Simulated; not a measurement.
# GeAs: one contact scaled

The task here is to estimate one member of a computed series from the others.

Program: an electronic-structure code. Level of theory: DFT, PBE, all-electron LAPW, scalar-relativistic. These are calculated values, not measurements.

2 further runs of the same task are left out: 2 that didn't finish.

**Starting point**

It takes space group I4mm (No. 107, tetragonal). Conventional cell: a = 3.715 Å, b = 3.715 Å, c = 5.832 Å, α = 90.00°, β = 90.00°, γ = 90.00°. Around Ge (site symmetry 4mm) lie 5 As at 2.41 to 2.67 Å. Around As (site symmetry 4mm) lie 5 Ge at 2.41 to 2.67 Å.

Coordinates:

```cif
data_structure
_symmetry_space_group_name_H-M 'I4mm'
_symmetry_Int_Tables_number 107
_cell_length_a 3.7150
_cell_length_b 3.7150
_cell_length_c 5.8320
_cell_angle_alpha 90.000
_cell_angle_beta 90.000
_cell_angle_gamma 90.000
_cell_volume 80.49
loop_
_atom_site_label
_atom_site_type_symbol
_atom_site_symmetry_multiplicity
_atom_site_Wyckoff_symbol
_atom_site_fract_x
_atom_site_fract_y
_atom_site_fract_z
_atom_site_occupancy
Ge1 Ge 2 a 0.00000 0.00000 0.00000 1
As1 As 2 a 0.00000 0.00000 0.41400 1
```

The file gives the conventional cell by its symmetry; the runs use the cell typed in the input.

Atoms are numbered in the order of the input: Ge1, As2.

The first run:

The input, input.yaml:

```yaml
crystal:
  lattice:
    - [-1.8575, 1.8575, 2.916]
    - [1.8575, -1.8575, 2.916]
    - [1.8575, 1.8575, -2.916]
  atoms:
    - { symbol: Ge, position: [0.0, 0.0, 0.0] }
    - { symbol: As, position: [0.414, 0.414, 0.0] }
kpoints:
  mp_grid: { grid: [11, 11, 11] }
scf:
  occupations: { method: fermi_dirac, width: 0.05 }
hamiltonian:
  xc: pbe
  pseudopotentials: { kind: all_electron, lapw: { basis_error: 0.001 } }
output:
  forces: true
  stress: true
  eigenvalues: true
  populations: true
```

The run is started by

```sh
dft run input.yaml --threads 1 --pin off --max-ram 2048MiB --backend cpu --events-out ev --progress --plain --runs-dir out
```

Among the steps run: The bond as given, LAPW; Shortest bond scaled by 0.94, LAPW; Shortest bond scaled by 0.88, LAPW; Shortest bond scaled by 0.7, LAPW.

One of the session's tables, all rows but one given; the rest of the session is left out.

```
                         method  length (Å)  F from the given length (eV/cell)  force along the bond (eV/Å)  pressure (GPa)  largest force (eV/Å)
                           LAPW       1.690                              6.948                       28.997           65.91                28.997
                           LAPW       2.125                              0.784                        5.332           13.14                 5.332
                           LAPW       2.270                                  ?                            ?               ?                     ?
                           LAPW       2.414                              0.000                        0.690            3.62                 0.690
                            PAW       1.400                             22.228                       87.781          168.53                87.781
                            PAW       1.690                              6.945                       28.824           65.54                28.824
                            PAW       2.125                              0.786                        5.346           13.17                 5.346
                            PAW       2.270                              0.224                        2.554            7.00                 2.554
                            PAW       2.414                              0.000                        0.692            3.61                 0.692
PAW (partial_waves polarizable)       1.400                                  –                       87.264          167.57                87.264
```

Estimate the missing values for LAPW, 2.270.

**Answer.** F from the given length (eV/cell): 0.224; force along the bond (eV/Å): 2.550; pressure (GPa): 7.00; largest force (eV/Å): 2.550.

To keep in mind: Rows by PAW come from runs of the same series that aren't printed here.

Cost: 9 timed runs behind this (inputs of 2 atoms) needed 11 s to 4.9 min of wall time each (median 17 s), on one thread of Arm Neoverse V1. The hosts were shared, so the times are rough. The program was a development build.
